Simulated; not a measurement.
# TlBr: the effect of target pressure

Crystal: TlBr.

```
CELL_PARAMETERS angstrom
3.98000 0.00000 0.00000
0.00000 3.98000 0.00000
0.00000 0.00000 3.98000
ATOMIC_POSITIONS crystal
Tl 0.00000 0.00000 0.00000
Br 0.50000 0.50000 0.50000
```

Alike in all runs:

```yaml
Program: an electronic-structure code
Task: relaxation of cell and atoms
Functional: PBEsol
Potentials_or_basis: all-electron LAPW, scalar-relativistic
Basis_error_allowed: 0.001 eV/atom
k_mesh: 7 × 7 × 7
Occupations: fermi-dirac, width 0.05 eV
Spin: no spin polarisation
```

Each run relaxes the cell or the atoms first.

```csv
target pressure,relaxed volume (Å³/atom)
0 GPa,?
5 GPa,26.30
10 GPa,24.23
20 GPa,21.72
30 GPa,20.12
```

Question: What does the run with target pressure 0 GPa give?

Answer: Relaxed volume 29.99 Å³/atom.

Worked out: In Murnaghan's law V^(-B') rises as a straight line in P. The other rows fit best with B' = 4.0, V0 = 29.66 Å³/atom and B0 = 32 GPa, which gives 29.66 Å³/atom at 0 GPa, against the run's 29.99.

Caveats: the volume moved by over 15 % (some runs).

Cost: 5 timed runs behind this (PBEsol cell relaxation; inputs of 2 atoms) took 31 to 46 s of wall time each (median 41 s), on one thread of Arm Neoverse N1. The hosts were shared with other jobs. The program was a development build.
